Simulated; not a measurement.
Here is a calculation.

File input.yaml:

```yaml
crystal:
  lattice:
    - [3.855, 0.0, 0.0]
    - [0.0, 3.855, 0.0]
    - [0.0, 0.0, 3.855]
  atoms:
    - { symbol: I, position: [0.5, 0.5, 0.5] }
    - { symbol: Ag, position: [0.0, 0.0, 0.0] }
hamiltonian:
  xc:
    exchange: pbe
    correlation: pbe
    exx: { coeff: 0.25, omega: 0.15 }
  pseudopotentials: { kind: paw }
kpoints:
  mp_grid: { grid: [4, 4, 4] }
scf:
  occupations: { method: fermi_dirac, width: 0.05 }
output:
  forces: true
  stress: true
  eigenvalues: true
```

Potentials or basis: built-in PAW.

The run is started by

```bash
$ dft run input.yaml --threads 2 --pin off --max-ram 5632MiB --backend cpu --events-out ev --progress --plain --runs-dir out
```

Question: Predict the pressure.

Answer: 0.3 GPa.

Question: Predict the band gap on the k mesh.

Answer: 1.15 eV, indirect (least direct gap 1.68 eV).

Caveat: spin-orbit coupling is left out, which moves the levels of the heavy elements; the PAW data sets come from PBE, with cores solved anew for the run's functional, which leaves a small shift of forces and pressure; the thresholds are loose for stress. A k mesh can miss the band edges.

A run of the calculation behind this (2 atoms in its input) needed 8.1 s (wall time) on 2 threads of Intel Xeon 6975P-C (Granite Rapids), with a peak memory of 0.96 GiB. The host was shared, so the time is rough. The program was a development build.
